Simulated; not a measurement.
The geometry is COD entry 9008919, unchecked; take it as a test cell. The listed cell was then made from it by scaling, straining or moving an atom.

TiSe: DFT, PBEsol, all-electron PAW with datasets made for the crystal, scalar-relativistic. What sets it apart from a plain run of this crystal: volume scaled by 1.02.

Command: `dft run input.yaml --threads 1 --pin off --max-ram 4096MiB --backend cpu --events-out ev --progress --plain --runs-dir out` The run took 21 s on 1 thread of Arm Neoverse V1 (shared host), peak memory 0.71 GiB.

```yaml
crystal:
  lattice:
    - [3.5825683002, 0.0, 0.0]
    - [-1.7912841501, 3.1025951587, 0.0]
    - [0.0, 0.0, 6.2611932535]
  atoms:
    - { symbol: Ti, position: [0.0, 0.0, 0.0] }
    - { symbol: Ti, position: [0.0, 0.0, 0.5] }
    - { symbol: Se, position: [0.3333333333, 0.6666666667, 0.25] }
    - { symbol: Se, position: [0.6666666667, 0.3333333333, 0.75] }
kpoints:
  mp_grid: { grid: [11, 11, 6] }
scf:
  occupations: { method: fermi_dirac, width: 0.05 }
hamiltonian:
  xc: pbesol
  pseudopotentials: { kind: all_electron, datasets: crystal }
output:
  forces: true
  stress: true
  eigenvalues: true
  efg: { contact_densities: true }
```

Output (standing set-up lines are left out):

```
hamiltonian.pseudopotentials.datasets: crystal makes datasets for this crystal and solves the spheres of its atoms anew in each pass: cutoff 240.0 eV, the density's 960.0 eV; for an error of 0.50 meV an atom under PBE, 2.0 meV for the cell; an energy difference from a run of another recipe may be off by several times the error for the cell, under r2SCAN by more, where some 0.1 meV an atom stays at smaller errors; Ti in spheres of 1.376 Å, 4 of its electrons in bands, 8 on its site; Se in spheres of 1.217 Å, 6 of its electrons in bands, 10 on its site; only band paths and densities of states list, in semicore columns, the levels of the semicore shells that are solved separately: 3s of Ti, 3p of Ti, 3d of Se
Pseudopotential: Ti, paw, valence charge 12, recommended cutoff 240 eV (normal), Koelling and Harmon's equation, gaussian nucleus
Pseudopotential: Se, paw, valence charge 16, recommended cutoff 240 eV (normal), Koelling and Harmon's equation, gaussian nucleus
Crystal: 4 atoms, lattice volume = 69.595 Å³
Basis set: ecut = 240 eV, 597 PW (Γ), exchange–correlation on 40×40×64 points (8 copies of the dense FFT grid, shifted against one another)
PAW one-centre angular grid: Se, 110 points (default); XC on its mesh's 1863 points in the sphere
iter 1 solved again at ethr=1.88e-3 eV; its pass at ethr=1.00e-1 eV (dr2=3.75e-1 eV) is discarded
SCF iter   1: F=—  HF=-178581.316772 eV  |F-HF|=—  |Δ(HF+E_count)|=         —  Δρ=2.47e-2  dr2=4.18e-1  ethr=1.88e-3  ⟨swp⟩=3.6  Hψ=8448  notcnv=0
preconditioner: auto → Kerker (q_TF=auto, 2.216 Å⁻¹)  [metal: Δε(μ)=0.015 eV  Ē_g=8.890 eV  σ=0.050 eV  W_gap=0.07  n_scr=10 (ndim 8)  ℏωp=19.9 eV  f_vac=0.000  D(μ)=3.92/eV (n_scr^D=36)]
SCF iter   2: F=—  HF=-178581.341461 eV  |F-HF|=—  |Δ(HF+E_count)|=   2.47e-2  Δρ=1.34e-2  dr2=1.32e-1  ethr=1.88e-3  ⟨swp⟩=3.1  Hψ=2984  notcnv=0  defer=1
SCF iter   3: F=—  HF=-178581.332944 eV  |F-HF|=—  |Δ(HF+E_count)|=   8.52e-3  Δρ=4.80e-3  dr2=1.86e-2  ethr=6.61e-4  ⟨swp⟩=3.2  Hψ=2876  notcnv=0  defer=3
SCF iter   4: F=—  HF=-178581.329593 eV  |F-HF|=—  |Δ(HF+E_count)|=   3.35e-3  Δρ=2.02e-3  dr2=3.69e-3  ethr=9.31e-5  ⟨swp⟩=2.6  Hψ=3521  notcnv=0  defer=8
iter 5 solved again at ethr=1.10e-6 eV; its pass at ethr=1.85e-5 eV (dr2=2.19e-4 eV) is discarded
SCF iter   5: F=—  HF=-178581.330535 eV  |F-HF|=—  |Δ(HF+E_count)|=   9.43e-4  Δρ=4.70e-4  dr2=2.20e-4  ethr=1.10e-6  ⟨swp⟩=2.6  Hψ=5051  notcnv=0  defer=2
SCF iter   6: F=—  HF=-178581.330542 eV  |F-HF|=—  |Δ(HF+E_count)|=   7.05e-6  Δρ=1.70e-4  dr2=3.22e-5  ethr=1.10e-6  ⟨swp⟩=2.0  Hψ=2072  notcnv=0  defer=2
SCF iter   7: F=—  HF=-178581.330540 eV  |F-HF|=—  |Δ(HF+E_count)|=   2.09e-6  Δρ=5.76e-5  dr2=2.60e-6  ethr=1.61e-7  ⟨swp⟩=3.1  Hψ=2344  notcnv=0  defer=2
SCF iter   8: F=—  HF=-178581.330540 eV  |F-HF|=—  |Δ(HF+E_count)|=   5.74e-8  Δρ=1.84e-5  dr2=2.72e-7  ethr=1.30e-8  ⟨swp⟩=2.7  Hψ=2154  notcnv=0  defer=2
SCF iter   9: F=-178581.330540 eV  HF=-178581.330540 eV  |F-HF|=5.24e-9  |Δ(HF+E_count)|=   6.92e-8  Δρ=3.48e-6  dr2=9.27e-9  ethr=1.36e-9  ⟨swp⟩=3.0  Hψ=2436  notcnv=0  defer=2
SCF 1 converged in 9 iterations: F = -178581.330538 eV  dr2 = 9.27e-9
  Residual-converged pass: ⟨swp⟩=4.0  Hψ=3215  notcnv=0  max |occ|·‖R‖ = 6.3e-6 eV (tolerance 6.7e-6 eV)  dr2=1.04e-8  dr2_onsite=6.08e-9  max |Δocc| = 1.8e-9
  greatest PAW one-centre occupation: 0.729 electrons in one spin orbital (limit 2), on the Se atom at site 3 (counted from 0), in its partial waves of l = 0
SCF converged after 9 iterations
Free energy (F): -178581.330538 eV
Harris-Foulkes:  -178581.330538 eV  (|F-HF|=5.24e-9)
Internal energy: -178581.296755 eV  (E = F + TS)
E sigma→0 (E₀):  -178581.313647 eV
Entropy (-TS):   -0.033783 eV (-8.446 meV/atom)
Past the cutoff: the bands carry plane waves up to 1.75 times it, of which those up to 1.5 times it add -0.000216 eV an atom, each by itself; the spheres take 0.000099 eV an atom off the energy for waves past 1.75 times it
By the cutoff:   a pressure is off by up to 0.006 GPa (1.2 times the spheres' own share and the shells' term, over an atom's volume, and 0.004 GPa: a bound that held against runs at twice the plane waves)
Past the cutoffs: a stress includes 0.0014 GPa for waves and charges beyond them, in addition to the slope of what the spheres take
In the spheres:  the bands' charges fall short by 2.5e-7 e at most (sound up to 1e-3), those of shells solved beside the bands by 6.0e-7 e (sound up to 5e-4)
Fermi energy:    14.872928 eV
--- Per-component energies (eV) ---
  The terms above E_closure are by the made datasets' own strengths, without shells solved beside the bands.
--- Forces (eV/Å), atoms counted from 1 ---
  atom   1  Ti     0.00000000    -0.00000000     0.00000000
  atom   2  Ti    -0.00000000     0.00000000     0.00000000
  atom   3  Se     0.00000000    -0.00000000     0.00000000
  atom   4  Se     0.00000000     0.00000000     0.00000000
  max |Σ_I F_I| component: 2.31e-18 eV/Å
--- Stress (GPa, compression-positive) ---
       -5.800694       0.000000       0.000000
        0.000000      -5.800694       0.000000
        0.000000       0.000000       2.725296
  P = ⅓ Tr σ = -2.9587 GPa (-29.587 kbar)
  It holds what live shells' own plane waves past their cutoff add
--- PAW observables at the nuclei: V_zz in 10²¹ V/m², potentials from the cell's mean, atoms counted from 1 ---
  atom   1  Ti V_zz =    -2.817386   η = 0.0000   by run symmetry: allowed
            electrostatic potential = -2529.858683 V   contact ρ = 56679.217898 e/Å³
  atom   2  Ti V_zz =    -2.817386   η = 0.0000   by run symmetry: allowed
            electrostatic potential = -2529.858683 V   contact ρ = 56679.217898 e/Å³
  atom   3  Se V_zz =    +1.380676   η = 0.0000   by run symmetry: allowed
            electrostatic potential = -4712.633218 V   contact ρ = 262451.715566 e/Å³
  atom   4  Se V_zz =    +1.380676   η = 0.0000   by run symmetry: allowed
            electrostatic potential = -4712.633218 V   contact ρ = 262451.715566 e/Å³
--- Band table (eV; the first three rows and the last of 64) ---
  k-point 0: bands = ["-0.8757", "0.4742", "7.3297", "10.7165", "10.7165", "12.5461", "13.0274", "13.1874", "13.1874", "14.4380", "14.4380", "14.4607", "14.4607", "16.0227", "16.0227", "17.1567", "18.0048", "18.0800", "18.7470"]
  k-point 1: bands = ["-0.8029", "0.3574", "7.5868", "10.8069", "10.8069", "11.7094", "12.7571", "12.7571", "13.5993", "14.5062", "14.5062", "14.8929", "14.8929", "15.9930", "15.9930", "16.6297", "18.4509", "18.5385", "18.5385"]
  k-point 2: bands = ["-0.5949", "0.0655", "8.2941", "10.5085", "11.0752", "11.0752", "12.0920", "12.0920", "14.2550", "14.6994", "14.6994", "15.1949", "15.1949", "15.7961", "16.3203", "16.3203", "17.9623", "17.9623", "19.2232"]
  k-point 63: bands = ["0.7518", "0.7518", "8.5479", "8.5479", "9.4420", "9.4420", "10.2785", "10.2785", "14.5413", "14.5413", "15.6861", "15.6861", "16.1641", "16.1641", "16.4610", "16.4610", "18.5887", "18.5887", "19.7951"]
```
